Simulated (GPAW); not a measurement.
Crystal: TiO2.

```
Ti O
1.0
     4.59984    0.00000    0.00000
     0.00000    4.59984    0.00000
     0.00000    0.00000    2.95921
Ti O
2 4
Cartesian
  0.0000 0.0000 1.4796
  2.2999 2.2999 0.0000
  1.3998 1.3998 1.4796
  3.2000 3.2000 1.4796
  0.9001 3.6997 0.0000
  3.6997 0.9001 0.0000
```

The cell is a database's computed one.

```yaml
Program: GPAW 26.7.0
Task: relaxation of cell and atoms
Functional: BLYP
Dispersion: D3
Potentials_or_basis: PAW data sets generated in the run's folder for this functional
Cutoff: 800 eV
Basis: pw
k_mesh: 4 × 4 × 6
Occupations: fermi-dirac, width 0.05 eV
Spin: no spin polarisation
```

At the start: pressure 6.0 GPa; volume 10.44 Å³/atom.

Question: How do energy, volume and symmetry change on relaxing?

Answer: Over 30 steps the energy falls by 5.7 meV/atom and the volume is 10.71 Å³/atom (+2.6 %); space group P4_2/mnm (No. 136, to 0.05 Å).

The path:
| step | energy change (eV) | largest force (eV/Å) | pressure (GPa) | volume (Å³) |
| --- | --- | --- | --- | --- |
| 1 | 0.0000 | 0.0967 | 5.96 | 62.61 |
| 2 | -0.0049 | 0.0678 | 5.43 | 62.73 |
| 3 | -0.0130 | 0.0172 | 4.45 | 62.97 |
| 4 | -0.0215 | 0.0394 | 3.13 | 63.30 |
| 5 | -0.0281 | 0.0835 | 1.63 | 63.69 |
| 6 | -0.0318 | 0.0963 | 0.17 | 64.11 |
| 7 | -0.0328 | 0.0704 | -1.04 | 64.50 |
| 8 | -0.0329 | 0.0670 | -1.01 | 64.49 |
| 9 | -0.0331 | 0.0597 | -0.95 | 64.48 |
| 10 | -0.0333 | 0.0491 | -0.87 | 64.46 |
| 11 | -0.0335 | 0.0358 | -0.77 | 64.44 |
| 12 | -0.0337 | 0.0207 | -0.64 | 64.42 |
| 13 | -0.0339 | 0.0049 | -0.50 | 64.39 |
| 14 | -0.0341 | 0.0102 | -0.34 | 64.36 |
| 15 | -0.0341 | 0.0245 | -0.17 | 64.32 |
| 16 | -0.0341 | 0.0349 | 0.00 | 64.28 |
| 17 | -0.0340 | 0.0395 | 0.16 | 64.24 |
| 18 | -0.0341 | 0.0362 | 0.29 | 64.21 |
| 19 | -0.0341 | 0.0249 | 0.39 | 64.18 |
| 20 | -0.0341 | 0.0062 | 0.42 | 64.16 |
| 21 | -0.0341 | 0.0057 | 0.42 | 64.16 |
| 22 | -0.0341 | 0.0050 | 0.40 | 64.17 |
| 23 | -0.0341 | 0.0040 | 0.38 | 64.17 |
| 24 | -0.0341 | 0.0027 | 0.36 | 64.18 |
| 25 | -0.0342 | 0.0012 | 0.33 | 64.19 |
| 26 | -0.0343 | 0.0004 | 0.29 | 64.20 |
| 27 | -0.0343 | 0.0019 | 0.25 | 64.21 |
| 28 | -0.0344 | 0.0035 | 0.20 | 64.22 |
| 29 | -0.0344 | 0.0048 | 0.15 | 64.24 |
| 30 | -0.0345 | 0.0055 | 0.08 | 64.26 |

Final structure:
```
Ti O
1.0
     4.65012    0.00000    0.00000
     0.00000    4.65012    0.00000
     0.00000    0.00000    2.97160
Ti O
2 4
Direct
  0.00000 0.00000 0.50000
  0.50000 0.50000 0.00000
  0.30444 0.30444 0.50000
  0.69556 0.69556 0.50000
  0.19556 0.80444 0.00000
  0.80444 0.19556 0.00000
```

Caveat: the k mesh is coarse; the real-space grid changes only in steps as the cell moves.

The BLYP+D3 cell relaxation behind this (6 atoms in its input) took 17 min of wall time on one thread of Arm Neoverse V2. The host was shared, so the time is rough.
